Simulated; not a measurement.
## Ba2NF under changes of volume

One of the cells (23.623 Å³/atom); the others are scaled copies at fixed shape and fractional positions:

```xyz
4
Lattice="4.1082 0.0000 0.0000 0.0000 4.1082 0.0000 0.0000 0.0000 5.5988" Properties=species:S:1:pos:R:3 pbc="T T T"
Ba    2.0541    2.0541    2.7994
Ba    0.0000    0.0000    0.0000
F     2.0541    2.0541    0.0000
N     0.0000    0.0000    2.7994
```

The cell comes from a database or a generator and needn't be the stable form of this composition.

- Program: an electronic-structure code
- Functional: PBE
- Potentials or basis: built-in PAW
- Cutoff: 420 eV (not typed: the program's choice for these potentials)
- k mesh: 7 × 7 × 5
- Occupations: fermi-dirac, width 0.05 eV
- Spin: no spin polarisation

| volume (Å³/atom) | energy over the lowest point (meV/atom) | pressure (GPa) |
| --- | --- | --- |
| 22.206 | ? | ? |
| 22.678 | 1.94 | 1.2 |
| 23.150 | 0.00 | 0.1 |
| 23.623 | 1.19 | -0.9 |
| 24.095 | 5.11 | -1.8 |
| 24.568 | 11.56 | -2.6 |
| 25.040 | 20.24 | -3.3 |

Problem. What does the run at 22.206 Å³/atom give?

Solution. Energy over the lowest point 7.25 meV/atom; pressure 2.4 GPa.

Worked out: A Birch-Murnaghan fit of order 3 (a polynomial in V^(-2/3)) to the other rows has its minimum at 23.20 Å³/atom with B0 = V·E''(V) = 51 GPa and B' = 4.3 at fixed shape and positions, which overstates the stiffness. It gives 7.30 meV/atom at 22.206 Å³/atom, against the run's 7.25, and -dE/dV = 2.4 GPa, against 2.4.

Energies are extrapolated to zero smearing.

Cost: 7 timed runs behind this (PBE single point; inputs of 4 atoms) took 4.3 to 5.7 s of wall time each (median 4.8 s), on 2 threads of Intel Xeon at 2.5 GHz (Skylake/Cascade Lake). Launch command: `dft run input.yaml --threads 2 --pin off --max-ram 5120MiB --backend cpu --events-out ev --progress --plain --runs-dir out`. The hosts were shared, and the program was a development build.
